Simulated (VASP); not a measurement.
# TaS2 in VASP: a series of runs, part 2 of 2

VASP 6.6.1. The steps go on from the part before.

### Step 3. Single point, LDA

Input file INCAR:

```
PREC = Accurate ; ENCUT = 520
EDIFF = 1E-7 ; ISMEAR = 0
SIGMA = 0.05 ; LREAL = F
LASPH = T ; NELM = 80
ALGO = Fast ; ISIF = 2
LWAVE = F ; LCHARG = F
LDIPOL = T ; IDIPOL = 3
DIPOL = 0.5 0.5 0.500 ; GGA = CA
NBANDS = 18 ; LVHAR = T
LVACPOTAV = T
```

Input file KPOINTS:

```
Automatic mesh
0
Gamma
  18 18 1
```

Input file POSCAR:

```
TaS2                                    
1.0
    3.2762712683      0.0000000000      0.0000000000
   -1.6381356341      2.8373341496     -0.0000000000
    0.0000000000     -0.0000000000     21.6053250685
  Ta              S             
     1     2
Direct
     0.0000000000000000    0.0000000000000000    0.5000000000000000
     0.3333333329999988    0.6666666670000012    0.4282033740507876
     0.3333333329999988    0.6666666670000012    0.5717966259492123
```

Potentials or basis: VASP PAW LDA potentials, release 64 (Ta_pv, S).

Run with:

```
$ cat potpaw_LDA.64/Ta_pv/POTCAR potpaw_LDA.64/S/POTCAR > POTCAR
$ mpirun -np 1 vasp_std > vasp.out
```

OUTCAR:

```text
PREC = Accurate
   ENCUT = 520
   EDIFF = 1E-7
   ISMEAR = 0
   LREAL = F
   LASPH = T
   NELM = 80
   ISIF = 2
   GGA = CA

 ion  position               nearest neighbor table
   1  0.000  0.000  0.500-   2 2.45   3 2.45   2 2.45   3 2.45   2 2.45   3 2.45
   2  0.333  0.667  0.428-   1 2.45   1 2.45   1 2.45
   3  0.333  0.667  0.572-   1 2.45   1 2.45   1 2.45

  LATTYP: Found a hexagonal cell.
 ALAT       =     3.2762712683
 C/A-ratio  =     6.5944860175

  Lattice vectors:

 A1 = (   3.2762712683,   0.0000000000,   0.0000000000)
 A2 = (  -1.6381356341,   2.8373341496,   0.0000000000)
 A3 = (   0.0000000000,   0.0000000000,  21.6053250685)

Analysis of symmetry for initial positions (statically):
=====================================================================
 Subroutine PRICEL returns:
 Original cell was already a primitive cell.

 Routine SETGRP: Setting up the symmetry group for a
 hexagonal supercell.

 Subroutine GETGRP returns: Found 12 space group operations
 (whereof 12 operations were pure point group operations)
 out of a pool of 24 trial point group operations.

The static configuration has the point symmetry D_3h.

Analysis of symmetry for dynamics (positions and initial velocities):
=====================================================================
 Subroutine PRICEL returns:
 Original cell was already a primitive cell.

 Routine SETGRP: Setting up the symmetry group for a
 hexagonal supercell.

 Subroutine GETGRP returns: Found 12 space group operations
 (whereof 12 operations were pure point group operations)
 out of a pool of 24 trial point group operations.

The dynamic configuration has the point symmetry D_3h.

 Subroutine INISYM returns: Found 12 space group operations
 (whereof 12 operations are pure point group operations),
 and found     1 'primitive' translations

----------------------------------------------------------------------------------------

                                     Primitive cell

  volume of cell :     200.8404

  direct lattice vectors                    reciprocal lattice vectors
     3.276271268  0.000000000  0.000000000     0.305225031  0.176221754  0.000000000
    -1.638135634  2.837334150  0.000000000     0.000000000  0.352443508  0.000000000
     0.000000000  0.000000000 21.605325069     0.000000000  0.000000000  0.046284886

  length of vectors
     3.276271268  3.276271270 21.605325069     0.352443508  0.352443508  0.046284886

  position of ions in fractional coordinates (direct lattice)
     0.000000000  0.000000000  0.500000000
     0.333333333  0.666666667  0.428203374
     0.333333333  0.666666667  0.571796626

  ion indices of the primitive-cell ions
   primitive index   ion index
                 1           1
                 2           2
                 3           3

----------------------------------------------------------------------------------------

 KPOINTS: Automatic mesh

Automatic generation of k-mesh.
 Grid dimensions read from file:
 generate k-points for:   18   18    1

 Generating k-lattice:

  Cartesian coordinates                     Fractional coordinates (reciprocal lattice)
     0.016956946  0.009790097  0.000000000     0.055555556  0.000000000  0.000000000
     0.000000000  0.019580195  0.000000000     0.000000000  0.055555556  0.000000000
     0.000000000  0.000000000  0.046284886     0.000000000  0.000000000  1.000000000

  Length of vectors
     0.019580195  0.019580195  0.046284886

  Shift w.r.t. Gamma in fractional coordinates (k-lattice)
     0.000000000  0.000000000  0.000000000

 Subroutine IBZKPT returns following result:
 ===========================================

 Found     37 irreducible k-points:

 Following reciprocal coordinates:
            Coordinates               Weight
  0.000000  0.000000  0.000000      1.000000
  0.055556  0.000000  0.000000      6.000000
  0.111111  0.000000  0.000000      6.000000
  0.166667  0.000000  0.000000      6.000000
  0.222222  0.000000  0.000000      6.000000
  0.277778  0.000000  0.000000      6.000000
[... 16 lines left out ...]
  0.333333  0.111111  0.000000     12.000000
  0.388889  0.111111  0.000000     12.000000
 [... further k-points ...]
   k-points           NKPTS =     37   k-points in BZ     NKDIM =     37   number of bands    NBANDS=     18
   number of dos      NEDOS =    301   number of ions     NIONS =      3
   total plane-waves  NPLWV =  93312
   dimension x,y,z NGX =    24 NGY =   24 NGZ =  162
   dimension x,y,z NGXF=    48 NGYF=   48 NGZF=  324
   ions per type =               1   2
   NGX,Y,Z   is equivalent  to a cutoff of  12.18, 12.18, 12.47 a.u.
   NGXF,Y,Z  is equivalent  to a cutoff of  24.36, 24.36, 24.93 a.u.
 SYSTEM =  unknown system
   PREC   = accura    normal or accurate (medium, high low for compatibility)
   ISTART =      0    job   : 0-new  1-cont  2-samecut
   ICHARG =      2    charge: 1-file 2-atom 10-const
   ISPIN  =      1    spin polarized calculation?
   LNONCOLLINEAR =      F non collinear calculations
   LSORBIT =      F    spin-orbit coupling
   LASPH  =      T    aspherical Exc in radial PAW
   ENCUT  =  520.0 eV  38.22 Ry    6.18 a.u.   6.09  6.09 40.17*2*pi/ulx,y,z
   NELM   =     80;   NELMIN=  2; NELMDL= -5     # of ELM steps
   EDIFF  = 0.1E-06   stopping-criterion for ELM
   LREAL  =      F    real-space projection
   EDIFFG = 0.1E-05   stopping-criterion for IOM
   NSW    =      0    number of steps for IOM
   IBRION =     -1    ionic relax: 0-MD 1-quasi-New 2-CG
   NFREE  =      0    steps in history (QN), initial steepest desc. (CG)
   ISIF   =      2    stress and relaxation
   ISYM   =      2    0-nonsym 1-usesym 2-fastsym
   POTIM  = 0.5000    time-step for ionic-motion
   TEBEG  =    0.0;   TEEND  =   0.0 temperature during run
   PSTRESS=    0.0 pullay stress
   NELECT =      23.0000    total number of electrons
   NUPDOWN=      -1.0000    fix difference up-down
   EMIN   =  10.00;   EMAX   =-10.00  energy-range for DOS
   EFERMI =   0.00;   METHOD = LEGACY
   ISMEAR =     0;   SIGMA  =   0.05  broadening in eV -4-tet -1-fermi 0-gaus
   EFERMI_NEDOS =   21; number of points for ismear=-14 and -15
   IALGO  =     68    algorithm
   IMIX   =      4    mixing-type and parameters
     AMIX     =   0.40;   BMIX     =  1.00
     AMIX_MAG =   1.60;   BMIX_MAG =  1.00
  volume/ion in A,a.u.               =      66.95       451.78
  Fermi-wavevector in a.u.,A,eV,Ry     =   0.795000  1.502332  8.599220  0.632025
  Thomas-Fermi vector in A             =   1.901242
   LORBIT       =      0    0 simple, 1 ext, 2 COOP (PROOUT), +10 PAW based schemes
   GGA     = CA    functional components
   LHFCALC =     F    Hartree Fock is set to
   AEXX    =    0.0000 exact exchange contribution
   IVDW    =     0    specifies the selected vdW correction
   LEPSILON=     F    determine dielectric tensor
   LRPA    =     F    only Hartree local field effects (RPA)
 non-spin polarized calculation
 RMM-DIIS sequential band-by-band and
 Gauss-broadening in eV      SIGMA  =   0.05
  energy-cutoff  :      520.00
  volume of cell :      200.84
 maximum number of plane-waves:      5470
   NGX = 13   NGY = 13   NGZ = 81

 number of electron      22.9999995 magnetization

 dipolmoment           0.000000      0.000000      0.000000 electrons x Angstroem

 Free energy of the ion-electron system (eV)
  ---------------------------------------------------
  ext. energy  EPLUGINS =         0.00000000
  ---------------------------------------------------
  free energy    TOTEN  =       -25.41697660 eV

  energy without entropy =      -25.41427793  energy(sigma->0) =      -25.41562726

 E-fermi :  -3.0897     XC(G=0):  -3.5108

 val. band max:       -3.0899918118   @ k =   0.2222   0.0556   0.0000
 cond. band min:      -3.0443932718   @ k =   0.4444   0.1111   0.0000
 fundamental gap:      0.0455985401
 Fermi energy:        -3.0897062199

 k-point     1 :       0.0000    0.0000    0.0000
  band No.  band energies     occupation
      1     -37.2792      2.00000
      2     -37.1165      2.00000
      3     -37.1165      2.00000
      4     -17.1783      2.00000
      5     -15.5005      2.00000
      6      -8.7818      2.00000
[... 10 lines left out ...]
     17       1.8131      0.00000
     18       2.7868      0.00000
[... 463 lines left out ...]
 k-point    24 :       0.3889    0.1111    0.0000
  band No.  band energies     occupation
      1     -37.4644      2.00000
      2     -37.2269      2.00000
      3     -37.2060      2.00000
      4     -15.2752      2.00000
      5     -14.9639      2.00000
      6      -8.6845      2.00000
[... 10 lines left out ...]
     17       3.0297      0.00000
     18       5.2761      0.00000

 [... further k-points ...]
[... 5 lines left out ...]
  --------------------------------------------------------------------------------------
  -------------------------------------------------------------------------------------
  Total       -0.0292743     -0.0292743     -0.0760182     -0.0000000      0.0000000      0.0000000
  in kB       -0.2335316     -0.2335316     -0.6064250     -0.0000000      0.0000000      0.0000000
  external PRESSURE =      -0.3578294 kB  Pullay stress =       0.0000000 kB

 VOLUME and BASIS-vectors are now :
 -----------------------------------------------------------------------------
  energy-cutoff  :      520.00
  volume of cell :      200.84
      direct lattice vectors                 reciprocal lattice vectors
     3.276271268  0.000000000  0.000000000     0.305225031  0.176221754  0.000000000
    -1.638135634  2.837334150  0.000000000     0.000000000  0.352443508  0.000000000
     0.000000000  0.000000000 21.605325069     0.000000000  0.000000000  0.046284886

 POSITION                                       TOTAL-FORCE (eV/Angst)
 -----------------------------------------------------------------------------------
      0.00000      0.00000     10.80266        -0.000000      0.000000      0.000000
     -0.00000      1.89156      9.25147         0.000000     -0.000000      0.017764
     -0.00000      1.89156     12.35385        -0.000000      0.000000     -0.017764
 -----------------------------------------------------------------------------------
    total drift:                                0.000002     -0.000001     -0.000000

  FREE ENERGIE OF THE ION-ELECTRON SYSTEM (eV)
  ---------------------------------------------------
  free  energy   TOTEN  =       -25.4169765963 eV

  energy  without entropy=      -25.4142779309  energy(sigma->0) =      -25.41562726

 vacuum level on the upper side and lower side of the slab         3.069         3.069
```

Run time: 4.1 min. Hardware: 1 thread of Intel Xeon Platinum 8259CL at 2.50GHz (Skylake/Cascade Lake), shared host; peak memory 0.31 GiB.

Results:

| Quantity | Value |
| --- | --- |
| Free energy | -25.4170 eV |
| Largest force | 0.018 eV/Å |
| Band gap on the k mesh | none (metal or under the smearing width) |
| Work function of the upper face | 6.16 eV |
| Work function of the lower face | 6.16 eV |

Forces on the atoms (eV/Å):
```
Ta   0.000  0.000  0.000
S    0.000  0.000  0.018
S    0.000  0.000 -0.018
```

Spin-orbit coupling is left out, which matters for the levels of Ta.
